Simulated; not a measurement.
Se vacancy in PtSe$_{2}$

All numbers below come from DFT PBE, scalar-relativistic, plane waves, PAW. Run with 420 eV cutoff, 2×2×2 k-mesh, shifted by half a step, Gaussian smearing of 0.01 eV, collinear spin in charge +1, -1 alone.

Host crystal, relaxed:

```yaml
crystal:
  lattice:
    - [3.75156, 0.00000, 0.00000]
    - [-1.87578, 3.24895, 0.00000]
    - [0.00000, 0.00000, 6.50133]
  atoms:
    - { symbol: Pt, position: [0.00000, 0.00000, 0.00000] }
    - { symbol: Se, position: [0.66667, 0.33333, 0.79903] }
    - { symbol: Se, position: [0.33333, 0.66667, 0.20097] }
```

Supercell of 27 atoms, rows in host cell vectors: -1 1 1; -1 -2 1; 2 1 1. Atoms relax at the host's cell from a start displaced at random by 0.05 Å near the defect, so other minima may exist. The cell is small, so energies carry finite-size errors of tenths of an eV. The host's Kohn–Sham gap is 0.82 eV. Atoms are taken from and returned to the elements' standard states. Charged cells are corrected for image charges with the computed static dielectric tensor (mean 13.5) and aligned with the host's potential at far atoms (alignment terms reach 1.91 eV; the program doubts the alignment in some charges, where it is up to 1.91 eV). No band-filling term is added, and the Fermi level counts from the host's valence band top.

Spin-orbit coupling is left out, which matters for the bands and energies of heavy elements. Starting moments were lost in some runs.

Defect: Se vacancy set at (0.667, 0.333, 0.799) of the host cell. Before relaxation its nearest neighbours are 3 Pt at 2.53 Å.

| charge | E_f at the valence band top (eV) | over the neutral state (eV) | moment (μB) | largest move (Å) | atoms near the site |
| --- | --- | --- | --- | --- | --- |
| +2 | 1.42 | -0.44 | 0.00 | 0.05 | 3 Pt at 2.55 Å |
| +1 | 1.49 | -0.37 | 0.50 | 0.06 | 3 Pt at 2.54 Å |
| 0 | 1.87 | 0.00 | 0.00 | 0.05 | 2 Pt at 2.52 Å, 1 Pt at 2.53 Å |
| -1 | 2.69 | 0.82 | 0.50 | 0.20 | 1 Pt at 2.52 Å, 1 Pt at 2.53 Å, 1 Pt at 2.54 Å |

Among the charges computed the stable one is +2 at the valence band top, changing to +1 at 0.07 eV, changing to 0 at 0.37 eV. In charge -1 the extra carrier would gain by moving to a band edge of the host, so it isn't bound in the gap. In charge +1, -1 the cell has partly filled bands: a level of the defect may be part filled, the carrier may sit in the host's bands, or levels may cross between the k points, so transitions that involve it are doubtful. Without the alignment that the program doubts, the level (+2/+1) would lie at -1.05 eV, outside the gap, so these runs don't decide whether the defect changes charge there. Without the alignment that the program doubts, the level (+1/0) would lie at -0.42 eV, outside the gap, so these runs don't decide whether the defect changes charge there. Fractional moments come from partly filled bands of the small cell.

Cost: 7 of the runs behind this took 4.2 s to 17 min of wall time each (median 3.8 min), on 1 to 4 threads of AMD EPYC 7R43 (Zen 3) or Arm Neoverse V2 (where recorded). Among them: PBE single point (27 atoms), 9.4 s on 4 threads; PBE relaxation (4 runs, 26 atoms), 3.8 to 17 min each on 4 threads. Launch command of the longest: `dft run input.yaml --threads 4 --pin off --max-ram 10240MiB --backend cpu --events-out ev --progress --plain --runs-dir out`. Each time covers all that its run computed. Some machines were shared with other jobs. The program was a development build.
